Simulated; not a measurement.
Ag2S:

```
CELL_PARAMETERS angstrom
0.00000 3.12399 3.12399
3.12399 0.00000 3.12399
3.12399 3.12399 0.00000
ATOMIC_POSITIONS crystal
Ag 0.25000 0.25000 0.25000
Ag 0.75000 0.75000 0.75000
S 0.00000 0.00000 0.00000
```

The cell is a database's computed one.

```yaml
Program: an electronic-structure code
Task: relaxation of cell and atoms
Functional: PBEsol
Potentials_or_basis: built-in PAW
Cutoff: "420 eV (not typed: the program's choice for these potentials)"
k_mesh: 7 × 7 × 7
Occupations: fermi-dirac, width 0.05 eV
Spin: no spin polarisation
```

At the start: volume 20.33 Å³/atom.

**Question.** How do energy, volume and symmetry change on relaxing?

**Answer.** It ends after 5 steps and the volume is 18.83 Å³/atom (-7.3 %); space group Fm-3m (No. 225, to 0.05 Å).

The path:
```
step  energy change (eV)  largest force (eV/Å)  volume (Å³)
   1              0.0000                0.0000        60.98
   2             -0.0715                0.0000        55.25
   3             -0.0783                0.0000        56.70
   4             -0.0786                0.0000        56.50
   5             -0.0776                0.0000        56.50
```

Final structure:
```
CELL_PARAMETERS angstrom
0.00000 3.04557 3.04557
3.04557 0.00000 3.04557
3.04557 3.04557 0.00000
ATOMIC_POSITIONS crystal
Ag 0.25000 0.25000 0.25000
Ag 0.75000 0.75000 0.75000
S 0.00000 0.00000 0.00000
```

Caveat: the plane-wave basis is chosen anew once the cell has moved, so the energies of steps on either side of that aren't comparable; the PAW data sets come from PBE, with cores solved anew for the run's functional, which leaves a small shift of forces and pressure.

Timing: the PBEsol cell relaxation behind this (3 atoms in its input) took 2.6 s of wall time on 2 threads of Intel Xeon Platinum 8488C (Sapphire Rapids), with a peak memory of 0.4 GiB. Launch command: `dft run input.yaml --threads 2 --pin off --max-ram 5632MiB --backend cpu --events-out ev --progress --plain --runs-dir out`. The host was shared with other jobs. The program was a development build.
